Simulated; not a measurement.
The system is Li3Sb.

```
Sb Li
1.0
     0.00000    3.27246    3.27246
     3.27246    0.00000    3.27246
     3.27246    3.27246    0.00000
Sb Li
1 3
Cartesian
  0.0000 0.0000 0.0000
  1.6362 1.6362 1.6362
  4.9087 4.9087 4.9087
  3.2725 3.2725 3.2725
```

The cell comes from a database or a generator and needn't be the stable form of this composition.

Base run:

| Property | Result |
| --- | --- |
| Program | unnamed code |
| Functional | PBEsol |
| Potentials or basis | all-electron LAPW, scalar-relativistic |
| Cutoff | 138 eV (chosen from the basis error) |
| Basis error allowed | 0.002 eV/atom |
| k mesh | 7 × 7 × 7 |
| Occupations | fermi-dirac, width 0.05 eV |
| Spin | no spin polarisation |

Its results: band gap on the k mesh 0.80 eV, indirect (least direct gap 2.27 eV); pressure -0.8 GPa.

Q: The run is repeated on the same cell with these changes: functional from PBEsol to LDA. What comes out?

A: Band gap on the k mesh 0.83 eV, indirect (least direct gap 2.25 eV); pressure -2.4 GPa.

LDA binds more tightly than PBEsol, so the same cell stands under less pressure.

Caveats: spin-orbit coupling is left out, which moves the levels of the heavy elements; the mesh misses the band edges, which the band path finds closer together.

Wall times with 4 atoms in the input: LDA band structure, 3.9 s; PBEsol band structure, 4.4 s. They ran on 2 threads of Arm Neoverse V1. Launch command: `dft run input.yaml --threads 2 --pin off --max-ram 6144MiB --backend cpu --events-out ev --progress --plain --runs-dir out`. This isn't a like-for-like benchmark. The hosts were shared, so the times are rough. The program was a development build.
